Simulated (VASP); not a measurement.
# ScAs (Fm-3m) in VASP: settings compared

The runs below take ScAs through relaxation of cell and atoms, with PBE, PBEsol, LDA.

All numbers are computed with VASP 6.6.1; they aren't measurements. Logs are shortened: lines on timing, memory, paths and dates and some standing lists are left out, and cuts for length are marked.

### Step 1. The structure

The structure is cubic, space group Fm-3m (No. 225). Conventional cell: a = 5.464 Å, b = 5.464 Å, c = 5.464 Å, α = 90.00°, β = 90.00°, γ = 90.00°. Sc (site symmetry m-3m) is surrounded by 6 As at 2.73 Å. As (site symmetry m-3m) has 6 Sc at 2.73 Å as nearest neighbours.

### Step 2. Relaxation of cell and atoms, PBE

The input, INCAR:

```
SYSTEM = ScAs
  PREC = Accurate
  ENCUT = 300
  EDIFF = 1E-6
  ISMEAR = 1
  SIGMA = 0.1
  LREAL = .False.
  LASPH = .True.
  NELM = 80
  ALGO = Normal
  ISIF = 3
  LWAVE = .False.
  LCHARG = .False.
  GGA = PE
  IBRION = 2
  NSW = 90
  EDIFFG = -0.01
```

The input, KPOINTS:

```
regular mesh
0
Gamma
  6 6 6
  0 0 0
```

The input, POSCAR:

```
ScAs
1.0
    0.0000000000      2.7320000000      2.7320000000
    2.7320000000      0.0000000000      2.7320000000
    2.7320000000      2.7320000000      0.0000000000
Sc As
1 1
Direct
    0.0000000000      0.0000000000      0.0000000000
    0.5000000000      0.5000000000      0.5000000000
```

Potentials or basis: VASP PAW PBE potentials, release 64 (Sc_sv, As).

Started as:

```console
$ cat potpaw_PBE.64/Sc_sv/POTCAR potpaw_PBE.64/As/POTCAR > POTCAR
$ mpirun -np 1 vasp_std > vasp.out
```

OUTCAR:

```text
SYSTEM = ScAs
   PREC = Accurate
   ENCUT = 300
   EDIFF = 1E-6
   ISMEAR = 1
   LREAL = .False.
   LASPH = .True.
   NELM = 80
   ISIF = 3
   GGA = PE
   IBRION = 2
   NSW = 90
   EDIFFG = -0.01

 ion  position               nearest neighbor table
   1  0.000  0.000  0.000-   2 2.73   2 2.73   2 2.73   2 2.73   2 2.73   2 2.73
   2  0.500  0.500  0.500-   1 2.73   1 2.73   1 2.73   1 2.73   1 2.73   1 2.73

  LATTYP: Found a face centered cubic cell.
 ALAT       =     5.4640000000

  Lattice vectors:

 A1 = (   0.0000000000,   2.7320000000,   2.7320000000)
 A2 = (   2.7320000000,   0.0000000000,   2.7320000000)
 A3 = (   2.7320000000,   2.7320000000,   0.0000000000)

Analysis of symmetry for initial positions (statically):
=====================================================================
 Subroutine PRICEL returns:
 Original cell was already a primitive cell.

 Routine SETGRP: Setting up the symmetry group for a
 face centered cubic supercell.

 Subroutine GETGRP returns: Found 48 space group operations
 (whereof 48 operations were pure point group operations)
 out of a pool of 48 trial point group operations.

The static configuration has the point symmetry O_h .

Analysis of symmetry for dynamics (positions and initial velocities):
=====================================================================
 Subroutine PRICEL returns:
 Original cell was already a primitive cell.

 Routine SETGRP: Setting up the symmetry group for a
 face centered cubic supercell.

 Subroutine GETGRP returns: Found 48 space group operations
 (whereof 48 operations were pure point group operations)
 out of a pool of 48 trial point group operations.

The dynamic configuration has the point symmetry O_h .

 Subroutine INISYM returns: Found 48 space group operations
 (whereof 48 operations are pure point group operations),
 and found     1 'primitive' translations

----------------------------------------------------------------------------------------

                                     Primitive cell

  volume of cell :      40.7823

  direct lattice vectors                    reciprocal lattice vectors
     0.000000000  2.732000000  2.732000000    -0.183016105  0.183016105  0.183016105
     2.732000000  0.000000000  2.732000000     0.183016105 -0.183016105  0.183016105
     2.732000000  2.732000000  0.000000000     0.183016105  0.183016105 -0.183016105

  length of vectors
     3.863631452  3.863631452  3.863631452     0.316993193  0.316993193  0.316993193

  position of ions in fractional coordinates (direct lattice)
     0.000000000  0.000000000  0.000000000
     0.500000000  0.500000000  0.500000000

  ion indices of the primitive-cell ions
   primitive index   ion index
                 1           1
                 2           2

----------------------------------------------------------------------------------------

 KPOINTS: regular mesh

Automatic generation of k-mesh.
 Grid dimensions read from file:
 generate k-points for:    6    6    6

 Generating k-lattice:

  Cartesian coordinates                     Fractional coordinates (reciprocal lattice)
    -0.030502684  0.030502684  0.030502684     0.166666667  0.000000000  0.000000000
     0.030502684 -0.030502684  0.030502684     0.000000000  0.166666667  0.000000000
     0.030502684  0.030502684 -0.030502684     0.000000000  0.000000000  0.166666667

  Length of vectors
     0.052832199  0.052832199  0.052832199

  Shift w.r.t. Gamma in fractional coordinates (k-lattice)
     0.000000000  0.000000000  0.000000000

 Subroutine IBZKPT returns following result:
 ===========================================

 Found     16 irreducible k-points:

 Following reciprocal coordinates:
            Coordinates               Weight
  0.000000  0.000000  0.000000      1.000000
  0.166667  0.000000  0.000000      8.000000
  0.333333  0.000000  0.000000      8.000000
  0.500000  0.000000  0.000000      4.000000
  0.166667  0.166667  0.000000      6.000000
  0.333333  0.166667  0.000000     24.000000
[... 8 lines left out ...]
 -0.333333  0.333333  0.166667     24.000000
 -0.333333  0.500000  0.166667     12.000000
   k-points           NKPTS =     16   k-points in BZ     NKDIM =     16   number of bands    NBANDS=     12
   number of dos      NEDOS =    301   number of ions     NIONS =      2
   total plane-waves  NPLWV =  13824
   dimension x,y,z NGX =    24 NGY =   24 NGZ =   24
   dimension x,y,z NGXF=    48 NGYF=   48 NGZF=   48
   ions per type =               1   1
   NGX,Y,Z   is equivalent  to a cutoff of  10.33, 10.33, 10.33 a.u.
   NGXF,Y,Z  is equivalent  to a cutoff of  20.65, 20.65, 20.65 a.u.
 SYSTEM =  ScAs
   PREC   = accura    normal or accurate (medium, high low for compatibility)
   ISTART =      0    job   : 0-new  1-cont  2-samecut
   ICHARG =      2    charge: 1-file 2-atom 10-const
   ISPIN  =      1    spin polarized calculation?
   LNONCOLLINEAR =      F non collinear calculations
   LSORBIT =      F    spin-orbit coupling
   LASPH  =      T    aspherical Exc in radial PAW
   ENCUT  =  300.0 eV  22.05 Ry    4.70 a.u.   5.46  5.46  5.46*2*pi/ulx,y,z
   NELM   =     80;   NELMIN=  2; NELMDL= -5     # of ELM steps
   EDIFF  = 0.1E-05   stopping-criterion for ELM
   LREAL  =      F    real-space projection
   EDIFFG = -.1E-01   stopping-criterion for IOM
   NSW    =     90    number of steps for IOM
   IBRION =      2    ionic relax: 0-MD 1-quasi-New 2-CG
   NFREE  =      1    steps in history (QN), initial steepest desc. (CG)
   ISIF   =      3    stress and relaxation
   ISYM   =      2    0-nonsym 1-usesym 2-fastsym
   POTIM  = 0.5000    time-step for ionic-motion
   TEBEG  =    0.0;   TEEND  =   0.0 temperature during run
   PSTRESS=    0.0 pullay stress
   NELECT =      16.0000    total number of electrons
   NUPDOWN=      -1.0000    fix difference up-down
   EMIN   =  10.00;   EMAX   =-10.00  energy-range for DOS
   EFERMI =   0.00;   METHOD = LEGACY
   ISMEAR =     1;   SIGMA  =   0.10  broadening in eV -4-tet -1-fermi 0-gaus
   EFERMI_NEDOS =   21; number of points for ismear=-14 and -15
   IALGO  =     38    algorithm
   IMIX   =      4    mixing-type and parameters
     AMIX     =   0.40;   BMIX     =  1.00
     AMIX_MAG =   1.60;   BMIX_MAG =  1.00
  volume/ion in A,a.u.               =      20.39       137.61
  Fermi-wavevector in a.u.,A,eV,Ry     =   1.198462  2.264764 19.542187  1.436310
  Thomas-Fermi vector in A             =   2.334350
   LORBIT       =      0    0 simple, 1 ext, 2 COOP (PROOUT), +10 PAW based schemes
   GGA     = PE    functional components
   LHFCALC =     F    Hartree Fock is set to
   AEXX    =    0.0000 exact exchange contribution
   IVDW    =     0    specifies the selected vdW correction
   LEPSILON=     F    determine dielectric tensor
   LRPA    =     F    only Hartree local field effects (RPA)
 conjugate gradient relaxation of ions
 non-spin polarized calculation
 Methfessel and Paxton  Order N= 1 SIGMA  =   0.10
  energy-cutoff  :      300.00
  volume of cell :       40.78
 maximum number of plane-waves:       531
 NGX is ok and might be reduce to    24
   NGX = 11   NGY = 11   NGZ = 11

--------------------------------------- Ionic step        1  -------------------------------------------

 number of electron      15.9999999 magnetization

 Free energy of the ion-electron system (eV)
  ---------------------------------------------------
  ext. energy  EPLUGINS =         0.00000000
  ---------------------------------------------------
  free energy    TOTEN  =       -13.65694137 eV

  energy without entropy =      -13.65538353  energy(sigma->0) =      -13.65642209

------------------------ aborting loop because EDIFF is reached ----------------------------------------

  FORCE on cell =-STRESS in cart. coord.  units (eV):
  Direction    XX          YY          ZZ          XY          YZ          ZX
  --------------------------------------------------------------------------------------
  -------------------------------------------------------------------------------------
  Total        0.2558662      0.2558662      0.2558662      0.0000000      0.0000000      0.0000000
  in kB       10.0519743     10.0519743     10.0519743      0.0000000      0.0000000      0.0000000
  external PRESSURE =      10.0519743 kB  Pullay stress =       0.0000000 kB

 VOLUME and BASIS-vectors are now :
 -----------------------------------------------------------------------------
  energy-cutoff  :      300.00
  volume of cell :       40.78
      direct lattice vectors                 reciprocal lattice vectors
     0.000000000  2.732000000  2.732000000    -0.183016105  0.183016105  0.183016105
     2.732000000  0.000000000  2.732000000     0.183016105 -0.183016105  0.183016105
     2.732000000  2.732000000  0.000000000     0.183016105  0.183016105 -0.183016105
[... 37 lines left out ...]
 POSITION                                       TOTAL-FORCE (eV/Angst)
 -----------------------------------------------------------------------------------
      2.74886      2.74886     -0.00000         0.000000      0.000000     -0.000000
      2.74886      2.74886      2.74886         0.000000     -0.000000      0.000000
 -----------------------------------------------------------------------------------
    total drift:                                0.000000     -0.000000     -0.000000

  FREE ENERGIE OF THE ION-ELECTRON SYSTEM (eV)
  ---------------------------------------------------
  free  energy   TOTEN  =       -13.6581833282 eV

  energy  without entropy=      -13.6571881474  energy(sigma->0) =      -13.65785160

--------------------------------------- Ionic step        3  -------------------------------------------

 number of electron      16.0000001 magnetization

 Free energy of the ion-electron system (eV)
  ---------------------------------------------------
  ext. energy  EPLUGINS =         0.00000000
  ---------------------------------------------------
  free energy    TOTEN  =       -13.65858907 eV

  energy without entropy =      -13.65739896  energy(sigma->0) =      -13.65819237

 E-fermi :   4.5996     XC(G=0): -10.3402

 val. band max:        4.5496168324   @ k =   0.1667   0.1667   0.0000
 cond. band min:       4.6293922868   @ k =   0.3333   0.3333   0.0000
 fundamental gap:      0.0797754544
 Fermi energy:         4.5995718430

 k-point     1 :       0.0000    0.0000    0.0000
  band No.  band energies     occupation
      1     -44.7718      2.00000
      2     -23.3858      2.00000
      3     -23.3858      2.00000
      4     -23.3858      2.00000
      5      -6.7498      2.00000
      6       5.7529     -0.00000
      7       5.7529     -0.00000
      8       5.7529     -0.00000
      9       5.8233     -0.00000
     10       5.8233     -0.00000
     11       5.8233     -0.00000
     12       6.2326     -0.00000

 k-point     2 :       0.1667    0.0000    0.0000
  band No.  band energies     occupation
      1     -44.7700      2.00000
      2     -23.4071      2.00000
      3     -23.3866      2.00000
      4     -23.3866      2.00000
      5      -6.4303      2.00000
      6       3.4917      2.00000
      7       4.3138      2.00040
      8       4.3138      2.00040
      9       6.1704     -0.00000
     10       6.1704     -0.00000
     11       6.5185     -0.00000
     12       7.9490      0.00000
[... 230 lines left out ...]
 POSITION                                       TOTAL-FORCE (eV/Angst)
 -----------------------------------------------------------------------------------
      0.00000      0.00000      0.00000        -0.000000      0.000000     -0.000000
      2.74342      2.74342      2.74342         0.000000     -0.000000      0.000000
 -----------------------------------------------------------------------------------
    total drift:                                0.000000     -0.000000     -0.000000

  FREE ENERGIE OF THE ION-ELECTRON SYSTEM (eV)
  ---------------------------------------------------
  free  energy   TOTEN  =       -13.6585890680 eV

  energy  without entropy=      -13.6573989620  energy(sigma->0) =      -13.65819237

 reached required accuracy - stopping structural energy minimisation
```

Run time: 14 s. Hardware: 1 thread of Intel Xeon Platinum 8375C at 2.90GHz (Ice Lake), shared host; peak memory 0.13 GiB.

What came out:

```yaml
Free_energy: -13.6586 eV
Relaxed_volume: 20.65 Å³/atom
Relaxed_cell: a = 3.880 Å, b = 3.880 Å, c = 3.880 Å, α = 60.00°, β = 60.00°, γ = 60.00°
Space_group_after_relaxing_to_0.05_Å: Fm-3m (No. 225)
Energy_gained_by_relaxing: 0.8 meV/atom
Ionic_steps: 3
Pressure_after_relaxing: 0.0 GPa
Band_gap_on_the_k_mesh: none (metal or under the smearing width)
```

The path:
| step | energy change (eV) | largest force (eV/Å) | pressure (GPa) | volume (Å³) |
| --- | --- | --- | --- | --- |
| 1 | 0.0000 | 0.0000 | 1.01 | 40.78 |
| 2 | -0.0012 | 0.0000 | -0.50 | 41.54 |
| 3 | -0.0016 | 0.0000 | -0.01 | 41.30 |

Final structure:
```
Sc As
1.0
     0.00000    2.74342    2.74342
     2.74342    0.00000    2.74342
     2.74342    2.74342    0.00000
Sc As
1 1
Direct
  0.00000 0.00000 0.00000
  0.50000 0.50000 0.50000
```

Levels at points of the mesh, in eV from the Fermi level:
```csv
k point,band 4,band 5,band 6,band 7,band 8,band 9,band 10,band 11,band 12
"(0.00, 0.00, 0.00)",-27.99,-11.35,1.15,1.15,1.15,1.22,1.22,1.22,1.63
"(0.50, 0.00, 0.00)",-27.99,-9.70,-4.57,-1.69,-1.69,2.70,2.70,3.12,4.35
"(0.50, 0.50, 0.00)",-28.01,-9.82,-3.44,-0.71,-0.71,-0.28,2.28,3.11,3.11
```

### Step 3. Relaxation of cell and atoms, PBE

This run uses another cell than the first one, of 20.65 Å³/atom, 1.013 times its volume.

INCAR, as its differences from that of step 2:

```diff
@@ -3,3 +3,3 @@
   ENCUT = 300
-  EDIFF = 1E-6
+  EDIFF = 1E-7
   ISMEAR = 1
@@ -16,2 +16,2 @@
   NSW = 90
-  EDIFFG = -0.01
+  EDIFFG = -0.005
```

KPOINTS is that of step 2.

The input, POSCAR:

```
ScAs                                    
1.0
    0.0000000000      2.7434185319      2.7434185319
    2.7434185319      0.0000000000      2.7434185319
    2.7434185319      2.7434185319     -0.0000000000
  Sc              As            
     1     1
Direct
     0.0000000000000000    0.0000000000000000    0.0000000000000000
     0.5000000000000000    0.5000000000000000    0.5000000000000000
```

Potentials or basis: VASP PAW PBE potentials, release 64 (Sc_sv, As).

Started as:

```console
$ cat potpaw_PBE.64/Sc_sv/POTCAR potpaw_PBE.64/As/POTCAR > POTCAR
$ mpirun -np 1 vasp_std > vasp.out
```

Wall time 8.4 s (1 thread of Intel Xeon Platinum 8375C at 2.90GHz (Ice Lake), shared host); peak memory 0.13 GiB.

It converged, with:

```yaml
Free_energy: -13.6597 eV
Pressure_after_relaxing: 0.0 GPa
Band_gap_on_the_k_mesh: none (metal or under the smearing width)
```

Final structure:
```yaml
crystal:
  lattice:
    - [0.00000, 2.74342, 2.74342]
    - [2.74342, 0.00000, 2.74342]
    - [2.74342, 2.74342, 0.00000]
  atoms:
    - { symbol: Sc, position: [0.00000, 0.00000, 0.00000] }
    - { symbol: As, position: [0.50000, 0.50000, 0.50000] }
```

Levels at points of the mesh, in eV from the Fermi level:
```
           k point  band 5  band 6  band 7  band 8  band 9  band 10  band 11  band 12
(0.00, 0.00, 0.00)  -11.35    1.15    1.15    1.15    1.22     1.22     1.22     1.63
(0.50, 0.00, 0.00)   -9.70   -4.57   -1.69   -1.69    2.70     2.70     3.12     4.35
(0.50, 0.50, 0.00)   -9.82   -3.44   -0.71   -0.71   -0.28     2.28     3.11     3.11
```

Caveat: the relaxation stopped at its first step, so nothing moved.

(Continued in part 2 of 2.)
